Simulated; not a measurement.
**Calculated ¹⁷O NMR of the central transition for Ti₄Bi₂O₁₁**

Cell: a structure deposited in the COD whose atoms were relaxed with PBE, the cell held.

```yaml
crystal:
  lattice:
    - [7.32060, -1.90160, 0.00000]
    - [7.32060, 1.90160, 0.00000]
    - [-6.86736, 0.00000, 7.47179]
  atoms:
    - { symbol: Ti, position: [0.66246, 0.66246, 0.21781] }
    - { symbol: Ti, position: [0.33754, 0.33754, 0.78219] }
    - { symbol: Ti, position: [0.61998, 0.61998, 0.53434] }
    - { symbol: Ti, position: [0.38002, 0.38002, 0.46566] }
    - { symbol: Bi, position: [0.10845, 0.10845, 0.85891] }
    - { symbol: Bi, position: [0.89155, 0.89155, 0.14109] }
    - { symbol: O, position: [0.19962, 0.19962, 0.23863] }
    - { symbol: O, position: [0.80038, 0.80038, 0.76137] }
    - { symbol: O, position: [0.85538, 0.85538, 0.42994] }
    - { symbol: O, position: [0.14462, 0.14462, 0.57006] }
    - { symbol: O, position: [0.50000, 0.50000, 0.00000] }
    - { symbol: O, position: [0.43657, 0.43657, 0.33108] }
    - { symbol: O, position: [0.56343, 0.56343, 0.66892] }
    - { symbol: O, position: [0.62543, 0.62543, 0.35486] }
    - { symbol: O, position: [0.37457, 0.37457, 0.64514] }
    - { symbol: O, position: [0.70832, 0.70832, 0.04932] }
    - { symbol: O, position: [0.29168, 0.29168, 0.95068] }
```

Sites (sets of like atoms) are named by element and the number of their first atom in this list.

All values are calculated (DFT, PBE, plane waves and PAW, scalar-relativistic, 420 eV cutoff, Γ-centred 5×5×3 k-points, Fermi–Dirac smearing 0.02 eV), not measured.

¹⁷O has I = 5/2 and Q = -25.58 mb (Pyykkö 2018); at 16.4 T its Larmor frequency is ν₀ = 94.7 MHz. Only the quadrupole interaction is simulated: positions count from each site's isotropic chemical shift, and J coupling is left out, as are shift anisotropy and dipolar coupling, which fast spinning averages.

(1) Give C_Q, η, the quadrupolar product P_Q = |C_Q|(1 + η²/3)^½, the second-order isotropic shift and the breadth of the pattern (fast magic-angle spinning) for each O site.

## Answers

(1) 

| site | first shell | C_Q (MHz) | η | P_Q (MHz) | δ_QIS (ppm) | breadth (kHz) |
| --- | --- | --- | --- | --- | --- | --- |
| O7 | 3 Ti at 1.95–2.01 Å; also 1 Bi at 3.11 Å | 1.60 | 0.56 | 1.68 | -1.88 | 0.414 |
| O9 | 3 Ti at 1.92–2.09 Å; also 2 Bi at 3.29–3.31 Å | 1.63 | 0.06 | 1.63 | -1.78 | 0.369 |
| O11 | 2 Ti at 1.85 Å, angle 180° | 1.08 | 0.20 | 1.08 | -0.784 | 0.168 |
| O12 | 2 Ti at 1.99–2.02 Å, angle 100°; also 2 Bi at 2.46 Å | 1.84 | 0.74 | 2.00 | -2.68 | 0.579 |
| O14 | 2 Ti at 1.80–1.88 Å, angle 169°; also 2 Bi at 3.16 Å | -0.689 | 0.20 | 0.693 | -0.322 | 0.0687 |
| O16 | 3 Bi at 2.16–2.38 Å, 1 Ti at 2.22 Å | -2.67 | 0.60 | 2.83 | -5.36 | 1.18 |

δ_QIS = −(ν_Q²/30ν₀²)[I(I+1) − 3/4](1 + η²/3) × 10⁶ ppm with ν_Q = 3|C_Q|/[2I(2I−1)]; it falls as 1/B₀² in ppm, and the breadth as 1/B₀ in kHz.

At O9 V_zz stands upright on the plane through its three neighbours (within 2°). At O12 V_zz runs parallel to the line that joins its two neighbours (within 3°).

Without spin–orbit coupling the gradients at and beside Bi can be off by some per cent, at some sites by more.

The run behind this (17 atoms in its input) needed 53 s (wall time) on 4 threads of Arm Neoverse V1, with a peak memory of 0.99 GiB. The command was `dft run input.yaml --threads 4 --pin off --max-ram 8192MiB --backend cpu --events-out ev --progress --plain --runs-dir out`. The host was shared, so the time is rough. The program was a development build.
